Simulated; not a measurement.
**LiO: the band gap up the ladder of functionals**

One table from this session's results is given with a row withheld; the runs are named, their logs left out.

Code: an electronic-structure code. PAW datasets, plane waves. Spin-unpolarised throughout; all numbers are computed.

## The system as given

The cell was relaxed beforehand with r2SCAN.

Space group P6_3/mmc (No. 194), hexagonal; a = 3.112 Å, c = 7.595 Å in the conventional setting, 7.96 Å³ an atom. Around Li lie 6 O at 2.12 Å; around Li lie 6 O at 1.95 Å; around O lie 1 O at 1.53 Å and 6 Li at 1.95–2.12 Å.

As a file:

Space group P6_3/mmc (No. 194). a = 3.112 Å, b = 3.112 Å, c = 7.595 Å, α = 90.00°, β = 90.00°, γ = 120.00°
| atom | site | symmetry | x | y | z |
| --- | --- | --- | --- | --- | --- |
| Li | 2a | -3m. | 0.0000 | 0.0000 | 0.0000 |
| Li | 2c | -6m2 | 0.3333 | 0.6667 | 0.2500 |
| O | 4f | 3m. | 0.3333 | 0.6667 | 0.6494 |

Set-up of the first run:

Input file input.yaml:

```yaml
crystal:
  lattice:
    - [3.1118157998, 0.0, 0.0]
    - [-1.5559078999, 2.6949115346, 0.0]
    - [0.0, 0.0, 7.5954007063]
  atoms:
    - { symbol: Li, position: [0.0, 0.0, 0.0] }
    - { symbol: Li, position: [0.0, 0.0, 0.5] }
    - { symbol: Li, position: [0.3333333333, 0.6666666667, 0.25] }
    - { symbol: Li, position: [0.6666666667, 0.3333333333, 0.75] }
    - { symbol: O, position: [0.3333333333, 0.6666666667, 0.6493997888] }
    - { symbol: O, position: [0.6666666667, 0.3333333333, 0.1493997888] }
    - { symbol: O, position: [0.6666666667, 0.3333333333, 0.3506002112] }
    - { symbol: O, position: [0.3333333333, 0.6666666667, 0.8506002112] }
kpoints:
  mp_grid: { grid: [12, 12, 4] }
  band_path:
    path:
      - [[0.0, 0.0, 0.0], [0.5, 6.959873390654e-17, -7.318442810372e-19], [0.3333333333333, 0.3333333333333, -1.46368856209e-18], [0.0, 0.0, 0.0], [1.780242450259e-46, -1.545634524875e-36, 0.5], [0.5, 6.950646183796e-17, 0.5], [0.3333333333333, 0.3333333333333, 0.5], [1.780242450259e-46, -1.545634524875e-36, 0.5]]
      - [[0.5, 6.950646183796e-17, 0.5], [0.5, 6.959873390654e-17, -7.318442810372e-19]]
      - [[0.3333333333333, 0.3333333333333, 0.5], [0.3333333333333, 0.3333333333333, -1.46368856209e-18]]
    npoints: 10
hamiltonian:
  xc: pbe
scf:
  occupations: { method: fermi_dirac, width: 0.02 }
  n_extra_bands: 6
output:
  forces: true
  stress: true
  eigenvalues: true
  write_density: true
  write_potential: true
  elf: true
  volumetric_format: npy
```

Command:

```bash
$ dft run input.yaml --threads 4 --pin off --max-ram 7372MiB --backend cpu --events-out ev --progress --plain --runs-dir out
```

Among the steps run: Band structure with PBE; r2SCAN at the same geometry; Single point with HSE06; PBE0 at the same geometry; LDA; DDH-PBE0 at the same geometry; r2SCAN0.

One of the session's tables, all rows but one given; the rest of the session is left out.

```
   level  gap (eV)
     PBE      2.23
  r2SCAN      2.83
   HSE06      4.44
    PBE0      5.21
     LDA         ?
DDH-PBE0      6.08
 r2SCAN0      5.61
```

Estimate the missing values for LDA.

The run gave: gap (eV): 2.07. In the column «gap (eV)» it is the lowest.

Meshes: PBE 12×12×4, r2SCAN 12×12×4, HSE06 6×6×2, PBE0 6×6×2, LDA 12×12×4, DDH-PBE0 6×6×2, r2SCAN0 6×6×2

Against HSE06, PBE is short by 2.21 eV, at 50 % of it, and r2SCAN 64 %. PBE0 lies 0.77 eV above HSE06, which differs from it by screening the long-range exchange.

Caveats from the session: Warnings in the runs' records: stress exchange threshold loose, stress scf threshold loose.

Run times: 7 timed runs behind this (inputs of 8 atoms) needed 1.3 to 42 s of wall time each (median 23 s), on 4 threads of Intel Xeon Platinum 8488C (Sapphire Rapids). Of these: LDA single point, 1.3 s; PBE band structure, 1.8 s; r2SCAN single point, 3 s; PBE0 single point, 23 s; HSE06 single point, 23 s; r2SCAN0 single point, 42 s. This isn't a like-for-like benchmark. The hosts were shared, and the program was a development build.
